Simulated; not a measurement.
**What moves the field gradients of Sn2S3?**

Cell of run 1: a structure deposited in the COD, taken as it stands.

Space group Pnma (No. 62); a = 8.8780, b = 3.7510, c = 14.0200 Å.

| site | Wyckoff | site symmetry | x | y | z |
| --- | --- | --- | --- | --- | --- |
| Sn1 | 4c | .m. | 0.1649 | 0.2500 | 0.0520 |
| Sn5 | 4c | .m. | 0.4851 | 0.7500 | 0.1694 |
| S9 | 4c | .m. | 0.9805 | 0.7500 | 0.1064 |
| S13 | 4c | .m. | 0.3388 | 0.7500 | 0.9952 |
| S17 | 4c | .m. | 0.2863 | 0.2500 | 0.2125 |

One atom of each set is listed.

Relaxed positions (PBE, cell held):

Sn1 (0.1662, 0.2500, 0.0521)
Sn5 (0.4896, 0.7500, 0.1694)
S9 (0.9809, 0.7500, 0.1081)
S13 (0.3423, 0.7500, 0.9940)
S17 (0.2890, 0.2500, 0.2141)

All runs are DFT with the program (plane waves and PAW, scalar-relativistic unless spin–orbit coupling is named, Γ-centred meshes, Fermi–Dirac smearing where given) in this cell.

Run 1: PBE, gradients read without the response of the cores, atoms as given; 420 eV, 4×8×3 k-points, smearing 0.05 eV.
Run 2: PBE, gradients read without the response of the cores, atoms relaxed; 420 eV, 4×8×3 k-points, smearing 0.05 eV.
Run 3: r2SCAN, gradients read without the response of the cores, at the relaxed atoms; 500 eV, 4×8×3 k-points, smearing 0.05 eV.

| run | Sn1 V_zz (η) | Sn5 V_zz (η) | S9 V_zz (η) | S13 V_zz (η) | S17 V_zz (η) |
| --- | --- | --- | --- | --- | --- |
| 1 | -3.50 (0.63) | -11.96 (0.73) | -4.27 (0.34) | 5.39 (0.97) | 5.24 (0.23) |
| 2 | -2.71 (0.70) | -11.38 (0.76) | -3.74 (0.32) | -5.50 (0.91) | 5.22 (0.07) |
| 3 | ? | ? | ? | ? | ? |

V_zz in 10²¹ V/m².

(1) Estimate the row of run 3.

Results:

(1) Sn1: -2.70 (0.70); Sn5: -12.40 (0.72); S9: -3.90 (0.27); S13: -5.44 (0.95); S17: 5.19 (0.09). It lies nearest to run 1, from whose tensors on these sites it differs by 0.81 at most (largest principal value of the difference, on Sn1). Taken one at a time, the functional (r2SCAN with its higher cutoff) moves the tensors on these sites by up to 1.03 (largest principal value of the change, on Sn5), the positions of the atoms (as given or relaxed) by 0.83 (Sn5). On some sites the largest principal value moves to another axis from run to run, and the sign of V_zz can flip with it. On S13 η is near 1, so the change of sign is little more than a relabelling of axes.

Without spin–orbit coupling (the program notes it for Sn) the gradients can shift by some per cent, and by up to a factor of two, as the program warns. In runs 1, 3 the atoms aren't at the calculated equilibrium (largest force 0.29, 0.29 eV/Å).

Run times: 3 timed runs behind this (inputs of 20 atoms) took 2.2 to 8.1 min of wall time each, on one thread of Intel Xeon Platinum 8259CL (Skylake/Cascade Lake). Launch command: `dft run input.yaml --threads 1 --pin off --max-ram 3072MiB --backend cpu --events-out ev --progress --plain --runs-dir out`. The hosts were shared with other jobs. The program was a development build.
